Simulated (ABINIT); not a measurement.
# SiC (Moissanite 3C) (F-43m) in ABINIT: notebook

Runs on SiC (Moissanite 3C). Level: PBEsol. Tasks: relaxation of cell and atoms, single point.

All numbers are computed with ABINIT 10.8.3 (patched build); they aren't measurements. Logs are shortened: lines on timing, memory, paths and dates and some standing lists are left out, and cuts for length are marked. The log counts tension as positive stress, the text compression.

**Experimental background.**

From “Insight into the structural, elastic and electronic properties of a new orthorhombic 6O-SiC polytype”, 2020, pmc:7200658, for a bulk crystal of SiC: band gap 2.4 eV (indirect).

How close the calculation comes is told below.

**1. The structure**

The structure is cubic, space group F-43m (No. 216). Conventional cell: a = 4.358 Å, b = 4.358 Å, c = 4.358 Å, α = 90.00°, β = 90.00°, γ = 90.00°. Around Si (site symmetry -43m) lie 4 C at 1.89 Å. Around C (site symmetry -43m) lie 4 Si at 1.89 Å.

**2. Relaxation of cell and atoms, PBEsol**

run.abi reads:

```
pp_dirpath "./"
pseudos "Si.upf, C.upf"

acell 3*1.0 Angstrom
rprim
     0.0000000000     2.1790000000     2.1790000000
     2.1790000000     0.0000000000     2.1790000000
     2.1790000000     2.1790000000     0.0000000000
ntypat 2
znucl 14 6
natom 2
typat 1 2
chkprim 0
chksymtnons 0
tolsym 1.0e-6
xred
            0.0            0.0            0.0
            3/4            3/4            3/4

ecut 1006.821291 eV
ecutsm 0.5

kptopt 1
ngkpt 8 8 8
nshiftk 1
shiftk 0.0 0.0 0.0

ixc -116133

nband 8
occopt 3
tsmear 0.05 eV

nstep 80
tolvrs 1.0e-12

iomode 3
prteig 0
prtebands 0
prtwf 0
prtden 0

ionmov 22
optcell 2
ntime 50
tolmxf 2.0e-5
dilatmx 1.08
```

Potentials or basis: PseudoDojo NC SR PBEsol v0.4.1 standard.

Started as:

```bash
abinit run.abi > log 2>&1
```

run.abo:

```text
.Version 10.8.3 of ABINIT
 Symmetries : space group F-4 3 m (#216); Bravais cF (face-center cubic)
================================================================================
 Values of the parameters that define the memory need of the present run
     intxc =       0    ionmov =      22      iscf =       7    lmnmax =       6
     lnmax =       6     mgfft =      36  mpssoang =       3    mqgrid =    3001
     natom =       2  nloc_mem =       1    nspden =       1   nspinor =       1
    nsppol =       1      nsym =      24    n1xccc =    2501    ntypat =       2
    occopt =       3   xclevel =       2
       mpw =        1924          nfft =       46656          nkpt =          29
================================================================================
================================================================================

--------------------------------------------------------------------------------
------------- Echo of variables that govern the present computation ------------
--------------------------------------------------------------------------------
 -outvars: echo values of preprocessed input variables --------
            acell      1.8897261259E+00  1.8897261259E+00  1.8897261259E+00 Bohr
              amu      2.80855000E+01  1.20110000E+01
          chkprim           0
      chksymtnons           0
          dilatmx      1.08000000E+00
             ecut      3.70000000E+01 Hartree
           ecutsm      5.00000000E-01 Hartree
           ionmov          22
              ixc     -116133
         kptrlatt        8    0    0      0    8    0      0    0    8
          kptrlen      4.65866071E+01
            natom           2
            nband           8
            ngfft          36      36      36
             nkpt          29
            nstep          80
             nsym          24
            ntime          50
           ntypat           2
           occopt           3
          optcell           2
           prtden           0
        prtebands           0
           prteig           0
            prtwf           0
            rprim      0.0000000000E+00  2.1790000000E+00  2.1790000000E+00
                       2.1790000000E+00  0.0000000000E+00  2.1790000000E+00
                       2.1790000000E+00  2.1790000000E+00  0.0000000000E+00
          spgroup         216
           tolmxf      2.00000000E-05
           tolsym      1.00000000E-06
           tolvrs      1.00000000E-12
           tsmear      1.83746611E-03 Hartree
            typat      1  2
           xangst      0.0000000000E+00  0.0000000000E+00  0.0000000000E+00
                       3.2685000000E+00  3.2685000000E+00  3.2685000000E+00
            xcart      0.0000000000E+00  0.0000000000E+00  0.0000000000E+00
                       6.1765698425E+00  6.1765698425E+00  6.1765698425E+00
             xred      0.0000000000E+00  0.0000000000E+00  0.0000000000E+00
                       7.5000000000E-01  7.5000000000E-01  7.5000000000E-01
[... 324 lines left out ...]
 Total energy (etotal) [Ha]= -1.02559125065387E+01

 Difference of energy with previous step (new-old):
           Absolute (Ha)=-3.77408E-09
           Relative     =-3.67991E-10

 At Broyd/MD step   3, gradients are converged :
  max grad (force/stress) = 3.2377E-08 < tolmxf= 2.0000E-05 ha/bohr (free atoms)

================================================================================

 ----iterations are completed or convergence reached----

 Mean square residual over all n,k,spin=   15.508E-12; max=  13.513E-10
 reduced coordinates (array xred) for    2 atoms
       0.000000000000      0.000000000000     -0.000000000000
       0.750000000000      0.750000000000      0.750000000000
 rms dE/dt=  2.9750E-30; max dE/dt=  4.2073E-30; dE/dt below (all hartree)
    1       0.000000000000      0.000000000000      0.000000000000
    2       0.000000000000      0.000000000000     -0.000000000000

 cartesian coordinates (angstrom) at end:
    1      0.00000000000000     0.00000000000000     0.00000000000000
    2      3.26821603303694     3.26821603303694     3.26821603303694

 cartesian forces (hartree/bohr) at end:
    1     -0.00000000000000    -0.00000000000000     0.00000000000000
    2      0.00000000000000     0.00000000000000    -0.00000000000000
 frms,max,avg= 4.8916629E-31 7.6637629E-31   0.000E+00  0.000E+00  0.000E+00 h/b

 cartesian forces (eV/Angstrom) at end:
    1     -0.00000000000000    -0.00000000000000     0.00000000000000
    2      0.00000000000000     0.00000000000000    -0.00000000000000
 frms,max,avg= 2.5153942E-29 3.9408653E-29   0.000E+00  0.000E+00  0.000E+00 e/A
 length scales=  5.822819963511  5.822819963511  5.822819963511 bohr
              =  3.081303625791  3.081303625791  3.081303625791 angstroms
 Fermi (or HOMO) energy (hartree) =   0.28253   Average Vxc (hartree)=  -0.42016
 Eigenvalues (hartree) for nkpt=  29  k points:
 kpt#   1, nband=  8, wtk=  0.00195, kpt=  0.0000  0.0000  0.0000 (reduced coord)
  -0.30775    0.25956    0.25956    0.25956    0.48652    0.52551    0.52551    0.52551
      occupation numbers for kpt#   1
   2.00000    1.99999    1.99999    1.99999    0.00000    0.00000    0.00000    0.00000
 prteigrs : prtvol=0 or 1, do not print more k-points.

--- !EnergyTerms
iteration_state     : {dtset: 1, itime: 3, icycle: 1, }
comment             : Components of total free energy in Hartree
kinetic             :  5.86889010045939E+00
hartree             :  1.14608577591380E+00
xc                  : -3.75351429262040E+00
Ewald energy        : -1.04665202077746E+01
psp_core            :  6.99930560110077E-01
local_psp           : -4.05082502517753E+00
non_local_psp       :  3.00040585331186E-01
internal            : -1.02559125037581E+01
'-kT*entropy'       : -2.78061796575355E-09
total_energy        : -1.02559125065387E+01
total_energy_eV     : -2.79077596520412E+02
band_energy         :  3.36037590043860E-01
...

 Cartesian components of stress tensor (hartree/bohr^3)
  sigma(1 1)= -3.23769184E-10  sigma(3 2)=  0.00000000E+00
  sigma(2 2)= -3.23769183E-10  sigma(3 1)=  0.00000000E+00
  sigma(3 3)= -3.23769184E-10  sigma(2 1)=  0.00000000E+00

-Cartesian components of stress tensor (GPa)         [Pressure=  9.5256E-06 GPa]
- sigma(1 1)= -9.52561827E-06  sigma(3 2)=  0.00000000E+00
- sigma(2 2)= -9.52561824E-06  sigma(3 1)=  0.00000000E+00
- sigma(3 3)= -9.52561827E-06  sigma(2 1)=  0.00000000E+00

== END DATASET(S) ==============================================================
================================================================================

 -outvars: echo values of variables after computation  --------
            acell      5.8228199635E+00  5.8228199635E+00  5.8228199635E+00 Bohr
           etotal     -1.0255912507E+01
            fcart     -2.5545876350E-31 -2.5545876350E-31  7.6637629051E-31
                       2.5545876350E-31  2.5545876350E-31 -7.6637629051E-31
            rprim      0.0000000000E+00  7.0710678119E-01  7.0710678119E-01
                       7.0710678119E-01  0.0000000000E+00  7.0710678119E-01
                       7.0710678119E-01  7.0710678119E-01  0.0000000000E+00
           strten     -3.2376918421E-10 -3.2376918334E-10 -3.2376918421E-10
                       0.0000000000E+00  0.0000000000E+00  0.0000000000E+00
           xangst      1.0299241027E-46  1.0299241027E-46  4.3287448127E-30
                       3.2682160330E+00  3.2682160330E+00  3.2682160330E+00
             xred      9.9337331947E-31  9.9337331947E-31 -9.9337331947E-31
                       7.5000000000E-01  7.5000000000E-01  7.5000000000E-01
 Calculation completed.
```

It took 30 s on 1 thread of Arm Neoverse V1, shared host; peak memory 0.07 GiB.

Results:

```
Free energy                            : -279.0776 eV
Relaxed volume                         : 10.34 Å³/atom
Relaxed cell                           : a = 3.081 Å, b = 3.081 Å, c = 3.081 Å, α = 60.00°, β = 60.00°, γ = 60.00°
Space group after relaxing (to 0.05 Å) : F-43m (No. 216)
Energy gained by relaxing              : 0.0 meV/atom
Ionic steps                            : 3
Pressure after relaxing                : 0.0 GPa
Band gap on the k mesh                 : 1.24 eV, indirect (least direct gap 4.46 eV)
```

Final structure:
```yaml
crystal:
  lattice:
    - [0.00000, 2.17881, 2.17881]
    - [2.17881, 0.00000, 2.17881]
    - [2.17881, 2.17881, 0.00000]
  atoms:
    - { symbol: Si, position: [0.00000, 0.00000, 0.00000] }
    - { symbol: C, position: [0.75000, 0.75000, 0.75000] }
```

A k mesh can miss the band edges.

**3. Single point, PBEsol (cell relaxed)**

run.abi reads:

```
# Pseudopotentials
pp_dirpath "./"
pseudos "Si.upf, C.upf"

# Structure
acell 5.8228199631 5.8228199631 5.8228199631
rprim
     0.0000000000     0.7071067812     0.7071067812
     0.7071067812     0.0000000000     0.7071067812
     0.7071067812     0.7071067812     0.0000000000
ntypat 2
znucl 14 6
natom 2
typat 1 2
xcart
     0.0000000000     0.0000000000     0.0000000000
     6.1760332223     6.1760332223     6.1760332223
chkprim 0
chksymtnons 0
tolsym 1.0e-6

# Plane-wave basis
ecut 1006.821291 eV

# k points
kptopt 1
ngkpt 8 8 8
nshiftk 1
shiftk 0.0 0.0 0.0

# Exchange and correlation
ixc -116133

# Bands and occupations
nband 8
occopt 3
tsmear 0.00183747

# SCF cycle
nstep 100
tolvrs 1.0e-10

# Output
iomode 3
prtwf 0
prtden 0
prteig 0
prtebands 0
enunit 1
```

Potentials or basis: PseudoDojo NC SR PBEsol v0.4.1 standard.

Started as:

```bash
abinit run.abi > log 2>&1
```

Wall time 9.6 s (1 thread of Arm Neoverse V1, shared host); peak memory 0.07 GiB.

Results (log left out):

* Free energy: -279.0780 eV
* Pressure: -0.3 GPa
* Band gap on the k mesh: 1.24 eV, indirect (least direct gap 4.46 eV)
* Valence electrons inside the program's atomic spheres: Si 1.93; C 4.21

Levels at points of the mesh, in eV from the valence-band top:
| k point | band 2 | band 3 | band 4 | band 5 | band 6 | band 7 |
| --- | --- | --- | --- | --- | --- | --- |
| (0.00, 0.00, 0.00) | 0.00 | 0.00 | 0.00 | 6.18 | 7.24 | 7.24 |
| (0.50, 0.00, 0.00) | -8.61 | -1.06 | -1.06 | 5.36 | 7.14 | 7.14 |
| (0.50, 0.50, 0.00) | -7.85 | -3.22 | -3.22 | 1.24 | 4.20 | 13.92 |

A k mesh can miss the band edges.

**4. Single point, PBEsol**

run.abi, as its differences from that of step 3:

```diff
@@ -5,3 +5,3 @@
 # Structure
-acell 5.8228199631 5.8228199631 5.8228199631
+acell 3.0815713524 3.0815713524 3.0815713524 Angstrom
 rprim
@@ -14,11 +14,8 @@
 typat 1 2
-xcart
+xred
      0.0000000000     0.0000000000     0.0000000000
-     6.1760332223     6.1760332223     6.1760332223
-chkprim 0
-chksymtnons 0
-tolsym 1.0e-6
+     0.7500000000     0.7500000000     0.7500000000
 
 # Plane-wave basis
-ecut 1006.821291 eV
+ecut 37.0
 
@@ -36,3 +33,3 @@
 occopt 3
-tsmear 0.00183747
+tsmear 0.05 eV
```

Started as:

```bash
abinit run.abi > log 2>&1
```

Wall time 9.6 s (1 thread of Arm Neoverse V1, shared host); peak memory 0.1 GiB.

It converged, with:

```yaml
Free_energy: -279.0780 eV
Pressure: -0.4 GPa
Band_gap_on_the_k_mesh: 1.24 eV, indirect (least direct gap 4.46 eV)
Valence_electrons_inside_the_program's_atomic_spheres: Si 1.93; C 4.21
```

Levels at points of the mesh, in eV from the valence-band top:
```tsv
k point	band 1	band 2	band 3	band 4	band 5	band 6	band 7	band 8
(0.00, 0.00, 0.00)	-15.44	0.00	0.00	0.00	6.17	7.24	7.24	7.24
(0.50, 0.00, 0.00)	-11.83	-8.61	-1.06	-1.06	5.36	7.14	7.14	9.92
(0.50, 0.50, 0.00)	-10.37	-7.85	-3.22	-3.22	1.24	4.20	13.92	13.92
```

**5. The runs side by side**

| task | cell | cell freedom (optcell) | optimiser (ionmov) | cutoff smearing ecutsm (Ha) | force stop (Ha/bohr) | gap on the mesh (eV) | pressure (GPa) |
| --- | --- | --- | --- | --- | --- | --- | --- |
| relaxation of cell and atoms | relaxed | 2 | 22 | 0.5 | 2e-05 | 1.24 | 0.0 |
| single point | cell relaxed | - | - | - | - | 1.24 | -0.3 |
| single point | as given | - | - | - | - | 1.24 | -0.4 |

Alike in all rows: level PBEsol; potentials or basis PseudoDojo NC SR PBEsol v0.4.1 standard; no spin polarisation; k mesh 8 × 8 × 8; cutoff (eV) 1007; smearing fermi-dirac 0.05 eV.

Total energies depend on the potentials used, so only differences within one code and one set of settings carry meaning.

**6. Comparison with measurements**

Step 4. Measured gap of SiC: 2.4 eV (indirect; quoted in “Insight into the structural, elastic and electronic properties of a new orthorhombic 6O-SiC polytype”, 2020, pmc:7200658). This calculation gives 1.24 eV (-1.16 eV). The value is that of PBEsol on a finite k mesh, which can miss the band edges, without temperature or zero-point motion. Semilocal functionals fall short of measured gaps as a rule.
